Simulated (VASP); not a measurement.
# Li2Se (Fm-3m) in VASP: settings compared

One crystal, Li2Se, is run at these levels: rev-vdW-DF2, vdW-DF; tasks: relaxation of cell and atoms.

Everything below comes from runs of VASP 6.6.1. Logs are shortened: lines on timing, memory, paths and dates and some standing lists are left out, and cuts for length are marked.

## (1) The crystal as given

It takes space group Fm-3m (No. 225, cubic). Conventional cell: a = 6.005 Å, b = 6.005 Å, c = 6.005 Å, α = 90.00°, β = 90.00°, γ = 90.00°. Se (site symmetry m-3m) is surrounded by 8 Li at 2.60 Å. Li (site symmetry -43m) is surrounded by 4 Se at 2.60 Å.

## (2) Relaxation of cell and atoms, rev-vdW-DF2

The input, INCAR:

```
AGGAC = 0.0 ; ALGO = Normal
EDIFF = 1E-7 ; EDIFFG = -0.01
ENCUT = 600 ; GGA = MK
IBRION = 2 ; ISIF = 3
ISMEAR = -1 ; LASPH = T
LCHARG = F ; LREAL = F
LUSE_VDW = T ; LWAVE = F
NELM = 60 ; NSW = 40
PARAM1 = 0.1234 ; PARAM2 = 0.711357
PREC = Accurate ; SIGMA = 0.05
ZAB_VDW = -1.8867
```

The input, KPOINTS:

```
k-points
0
Gamma
  8 8 8
```

The input, POSCAR:

```
Li2Se
1.0
    0.0000000000      3.0025000000      3.0025000000
    3.0025000000      0.0000000000      3.0025000000
    3.0025000000      3.0025000000      0.0000000000
Se Li
1 2
Direct
    0.0000000000      0.0000000000      0.0000000000
    0.7500000000      0.7500000000      0.7500000000
    0.2500000000      0.2500000000      0.2500000000
```

Potentials or basis: VASP PAW PBE potentials, release 64 (Se, Li_sv).

Run with:

```
$ cat potpaw_PBE.64/Se/POTCAR potpaw_PBE.64/Li_sv/POTCAR > POTCAR
$ mpirun -np 1 vasp_std > vasp.out
```

OUTCAR:

```text
EDIFF = 1E-7
   EDIFFG = -0.01
   ENCUT = 600
   GGA = MK
   IBRION = 2
   ISIF = 3
   ISMEAR = -1
   LASPH = T
   LREAL = F
   NELM = 60
   NSW = 40
   PREC = Accurate

 ion  position               nearest neighbor table
   1  0.000  0.000  0.000-   2 2.60   3 2.60   2 2.60   2 2.60   2 2.60   3 2.60   3 2.60   3 2.60

   2  0.750  0.750  0.750-   1 2.60   1 2.60   1 2.60   1 2.60
   3  0.250  0.250  0.250-   1 2.60   1 2.60   1 2.60   1 2.60

  LATTYP: Found a face centered cubic cell.
 ALAT       =     6.0050000000

  Lattice vectors:

 A1 = (   0.0000000000,   3.0025000000,   3.0025000000)
 A2 = (   3.0025000000,   0.0000000000,   3.0025000000)
 A3 = (   3.0025000000,   3.0025000000,   0.0000000000)

Analysis of symmetry for initial positions (statically):
=====================================================================
 Subroutine PRICEL returns:
 Original cell was already a primitive cell.

 Routine SETGRP: Setting up the symmetry group for a
 face centered cubic supercell.

 Subroutine GETGRP returns: Found 48 space group operations
 (whereof 48 operations were pure point group operations)
 out of a pool of 48 trial point group operations.

The static configuration has the point symmetry O_h .

Analysis of symmetry for dynamics (positions and initial velocities):
=====================================================================
 Subroutine PRICEL returns:
 Original cell was already a primitive cell.

 Routine SETGRP: Setting up the symmetry group for a
 face centered cubic supercell.

 Subroutine GETGRP returns: Found 48 space group operations
 (whereof 48 operations were pure point group operations)
 out of a pool of 48 trial point group operations.

The dynamic configuration has the point symmetry O_h .

 Subroutine INISYM returns: Found 48 space group operations
 (whereof 48 operations are pure point group operations),
 and found     1 'primitive' translations

----------------------------------------------------------------------------------------

                                     Primitive cell

  volume of cell :      54.1351

  direct lattice vectors                    reciprocal lattice vectors
     0.000000000  3.002500000  3.002500000    -0.166527893  0.166527893  0.166527893
[... 104 lines left out ...]
   EFERMI_NEDOS =   21; number of points for ismear=-14 and -15
   IALGO  =     38    algorithm
   IMIX   =      4    mixing-type and parameters
     AMIX     =   0.40;   BMIX     =  1.00
     AMIX_MAG =   1.60;   BMIX_MAG =  1.00
  volume/ion in A,a.u.               =      18.05       121.77
  Fermi-wavevector in a.u.,A,eV,Ry     =   0.990776  1.872296 13.355989  0.981637
  Thomas-Fermi vector in A             =   2.122471
   LORBIT       =      0    0 simple, 1 ext, 2 COOP (PROOUT), +10 PAW based schemes
   GGA     = MK    functional components
   LHFCALC =     F    Hartree Fock is set to
   AEXX    =    0.0000 exact exchange contribution
   IVDW_NL    =     1    kernel type
   BPARAM     = 6.3000
   IVDW    =     0    specifies the selected vdW correction
   LEPSILON=     F    determine dielectric tensor
   LRPA    =     F    only Hartree local field effects (RPA)
 conjugate gradient relaxation of ions
 non-spin polarized calculation
  energy-cutoff  :      600.00
  volume of cell :       54.14
 maximum number of plane-waves:      1832
 NGX is ok and might be reduce to    36
   NGX = 17   NGY = 17   NGZ = 17

--------------------------------------- Ionic step        1  -------------------------------------------

 number of electron      11.9999992 magnetization

 Free energy of the ion-electron system (eV)
  ---------------------------------------------------
  ext. energy  EPLUGINS =         0.00000000
  ---------------------------------------------------
  free energy    TOTEN  =        -8.33897711 eV

  energy without entropy =       -8.33897711  energy(sigma->0) =       -8.33897711

------------------------ aborting loop because EDIFF is reached ----------------------------------------

  FORCE on cell =-STRESS in cart. coord.  units (eV):
  Direction    XX          YY          ZZ          XY          YZ          ZX
  --------------------------------------------------------------------------------------
  -------------------------------------------------------------------------------------
  Total       -0.1449602     -0.1449602     -0.1449602      0.0000000      0.0000000      0.0000000
  in kB       -4.2902280     -4.2902280     -4.2902280      0.0000000      0.0000000      0.0000000
  external PRESSURE =      -4.2902280 kB  Pullay stress =       0.0000000 kB
[... 65 lines left out ...]
--------------------------------------- Ionic step        3  -------------------------------------------

 number of electron      11.9999995 magnetization

 Free energy of the ion-electron system (eV)
  ---------------------------------------------------
  ext. energy  EPLUGINS =         0.00000000
  ---------------------------------------------------
  free energy    TOTEN  =        -8.33991137 eV

  energy without entropy =       -8.33991137  energy(sigma->0) =       -8.33991137

 E-fermi :   2.0502     XC(G=0):  -8.3411

 val. band max:        1.0222517680   @ k =   0.0000   0.0000   0.0000
 cond. band min:       3.9605948257   @ k =   0.5000   0.5000   0.0000
 fundamental gap:      2.9383430576
 Fermi energy:         2.0502326263

 k-point     1 :       0.0000    0.0000    0.0000
  band No.  band energies     occupation
      1     -43.6223      2.00000
      2     -43.5971      2.00000
      3     -10.4170      2.00000
      4       1.0223      2.00000
      5       1.0223      2.00000
      6       1.0223      2.00000
      7       4.4387      0.00000
      8       6.6524      0.00000
      9       6.6524      0.00000
     10       6.6524      0.00000
[... 287 lines left out ...]
 k-point    24 :      -0.3750    0.2500    0.1250
  band No.  band energies     occupation
      1     -43.6092      2.00000
      2     -43.6092      2.00000
      3      -9.9884      2.00000
      4      -1.6215      2.00000
      5      -0.2985      2.00000
      6       0.0785      2.00000
      7       6.4268      0.00000
      8       6.8136      0.00000
      9       8.6959      0.00000
     10       9.4424      0.00000

 [... further k-points ...]

------------------------ aborting loop because EDIFF is reached ----------------------------------------

  FORCE on cell =-STRESS in cart. coord.  units (eV):
  Direction    XX          YY          ZZ          XY          YZ          ZX
  --------------------------------------------------------------------------------------
  -------------------------------------------------------------------------------------
  Total        0.0012205      0.0012205      0.0012205      0.0000000      0.0000000     -0.0000000
  in kB        0.0365938      0.0365938      0.0365938      0.0000000      0.0000000     -0.0000000
  external PRESSURE =       0.0365938 kB  Pullay stress =       0.0000000 kB
[... 22 lines left out ...]
  energy  without entropy=       -8.3399113684  energy(sigma->0) =       -8.33991137

Total vdW correction in eV:      2.2486184

 reached required accuracy - stopping structural energy minimisation
```

OSZICAR:

```text
N       E                     dE             d eps       ncg     rms          rms(c)
DAV:   1     0.429538076286E+02    0.42954E+02   -0.62423E+03   580   0.130E+03
[... 25 lines left out ...]
DAV:   1    -0.834103662337E+01   -0.13194E-02   -0.22342E-02   608   0.110E+00    0.206E-01
DAV:   2    -0.834012614956E+01    0.91047E-03   -0.33722E-03   718   0.445E-01    0.114E-01
DAV:   3    -0.833992266720E+01    0.20348E-03   -0.69122E-04   622   0.151E-01    0.495E-02
DAV:   4    -0.833991226074E+01    0.10406E-04   -0.37331E-05   996   0.446E-02    0.174E-02
DAV:   5    -0.833991236133E+01   -0.10059E-06   -0.71775E-06  1074   0.199E-02    0.802E-03
DAV:   6    -0.833991142698E+01    0.93435E-06   -0.78638E-07   932   0.842E-03    0.130E-03
DAV:   7    -0.833991136847E+01    0.58505E-07   -0.12088E-07   436   0.265E-03
   3 F= -.83399114E+01 E0= -.83399114E+01  d E =-.934258E-03
```

CONTCAR:

```text
Li2Se
   1.00000000000000
     0.0000000000000000    2.9895504870482523    2.9895504870482523
     2.9895504870482523    0.0000000000000000    2.9895504870482523
     2.9895504870482523    2.9895504870482523    0.0000000000000000
  Se              Li
     1     2
Direct
     0.0000000000000000    0.0000000000000000    0.0000000000000000
     0.7500000000000000    0.7500000000000000    0.7500000000000000
     0.2500000000000000    0.2500000000000000    0.2500000000000000

  0.00000000E+00  0.00000000E+00  0.00000000E+00
  0.00000000E+00  0.00000000E+00  0.00000000E+00
  0.00000000E+00  0.00000000E+00  0.00000000E+00
```

Wall time 1.8 min (1 thread of AMD EPYC 9R45 (Zen 5), shared host); peak memory 0.44 GiB.

Results:

- Free energy: -8.3399 eV
- Relaxed volume: 17.81 Å³/atom
- Relaxed cell: a = 4.228 Å, b = 4.228 Å, c = 4.228 Å, α = 60.00°, β = 60.00°, γ = 60.00°
- Space group after relaxing (to 0.05 Å): Fm-3m (No. 225)
- Energy gained by relaxing: 0.3 meV/atom
- Ionic steps: 3
- Pressure after relaxing: 0.0 GPa
- Band gap on the k mesh: 2.94 eV, indirect (least direct gap 3.42 eV)

The path:
```
step  energy change (eV)  largest force (eV/Å)  pressure (GPa)  volume (Å³)
   1              0.0000                0.0000           -0.43        54.14
   2             -0.0007                0.0000           -0.20        53.76
   3             -0.0009                0.0000            0.00        53.44
```

Final structure:
```
Se Li
1.0
     0.00000    2.98955    2.98955
     2.98955    0.00000    2.98955
     2.98955    2.98955    0.00000
Se Li
1 2
Direct
  0.00000 0.00000 0.00000
  0.75000 0.75000 0.75000
  0.25000 0.25000 0.25000
```

Caveat: the cutoff is under 1.25 times the usual one of these potentials, so pressure, stress and relaxed cells hold a basis-set (Pulay) error; the PAW data sets were made with another functional, which shifts forces and pressure a little. A k mesh can miss the band edges.

[end of part 1 of 2]
